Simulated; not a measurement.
# InGaAs2: what the smearing entropy tells about the Fermi level

All numbers below come from DFT PBEsol, scalar-relativistic, plane waves, PAW.

```
CELL_PARAMETERS angstrom
2.11442 1.22076 6.90051
-2.11442 1.22076 6.90051
0.00000 -2.44152 6.90051
ATOMIC_POSITIONS crystal
In 0.62486 0.62486 0.62486
Ga 0.12479 0.12479 0.12479
As 0.00475 0.00475 0.00475
As 0.49560 0.49560 0.49560
```

- plane-wave cutoff: 420 eV
- Γ-centred k-mesh: 12×12×12
- spin treatment: unpolarised

The same metal under several smearings of width σ, on one mesh. F is the free energy, TS the smearing's entropy term for the cell of 4 atoms, and E = F + TS. Gaussian occupations are ½ erfc[(ε − μ)/σ], and N counts both spins.

| rule | σ (eV) | F − F(narrowest) (meV/atom) | TS (meV/cell) |
| --- | --- | --- | --- |
| Fermi–Dirac | 0.01 | 0.000 | 0.026 |
| Fermi–Dirac | 0.02 | -0.008 | 0.082 |
| Fermi–Dirac | 0.2 | -2.327 | 31.661 |
| Gaussian | 0.1 | -0.034 | 0.296 |
| Gaussian | 0.2 | -0.142 | 1.177 |
| Gaussian | 0.3 | -0.359 | 3.704 |

Task: For a density of states N (both spins) that is flat over the smeared range, TS = Nσ²/2 (Gaussian) and (π²/3)Nσ² (Fermi–Dirac). What N does each run give?

Result:
```
       rule  σ (eV) N (states/eV a cell)
Fermi–Dirac    0.01                  0.08
Fermi–Dirac    0.02                  0.06
Fermi–Dirac     0.2                  0.24
   Gaussian     0.1                  0.06
   Gaussian     0.2                  0.06
   Gaussian     0.3                  0.08
```

Equal entropy needs σ_Gauss = π√(2/3) σ_FD = 2.57 σ_FD, so a Fermi–Dirac width acts like a Gaussian one 2.57 times as large. At moderate widths N lies between 0.06 and 0.08. The drift shows structure in the density of states within the smeared window (a rise with width points to a dip at the Fermi level, a fall to a peak or a steep flank), or a mesh too coarse for the narrower widths. At the narrowest widths only the few mesh levels within σ of μ count, so N can scatter there.

Task: To second order F = E0 − TS/2 and E = E0 + TS/2. How well does E0 = (E + F)/2 undo the smearing?

Result:
```tsv
rule	σ (eV)	F − E0(narrowest) (meV/atom)	(E + F)/2 − E0(narrowest) (meV/atom)
Fermi–Dirac	0.01	0.00	0.00
Fermi–Dirac	0.02	-0.01	0.00
Fermi–Dirac	0.2	-2.33	1.63
Gaussian	0.1	-0.04	0.00
Gaussian	0.2	-0.15	0.00
Gaussian	0.3	-0.36	0.10
```

At Gaussian 0.3 eV the free energy is off by -0.36 meV/atom and the mean by 0.10. What remains is of order σ⁴ plus the mesh error of the narrowest run, which is no exact reference. Forces and stress are derivatives of F, not of E0, so they keep the σ² error.

The bands only touch here, so at this level the crystal is a zero-gap semiconductor or semimetal, not an ordinary metal; spin–orbit coupling, left out, can open or move such a gap.

The small N doesn't point to a Fermi surface: where bands merely touch, the density of states should vanish or nearly so, and N is an average over the thermal window. The jump to 0.24 for Fermi–Dirac at 0.2 eV fits this picture, since its long tails probably reach heavier valence states and conduction states away from the light, s-like band minimum. Entropy then grows faster than σ², so adding half of TS to F overcorrects and leaves the mean 1.63 meV/atom too high.

The touching itself conflicts with experiment, where InGaAs alloys of this composition are direct-gap semiconductors. The likely cause is the semilocal functional, which underestimates gaps and places the cation-s-derived conduction edge too low against the As-p valence edge. Ordering of In and Ga in alternate layers can narrow the real gap further through folding and repulsion of conduction states, but isn't expected to close it. The smearing tests therefore support well-converged total energies at modest widths, not semimetallic behaviour of the real compound.

Cost: 6 timed runs behind this (PBEsol single point; inputs of 4 atoms) took 52 to 84 s of wall time each (median 60 s), on one thread of Arm Neoverse V2 or virtual AMD Turin (Zen 5). Launch command: `dft run input.yaml --threads 1 --pin off --max-ram 2560MiB --backend cpu --events-out ev --progress --plain --runs-dir out`. The hosts were shared, so the times are rough. The program was a development build.
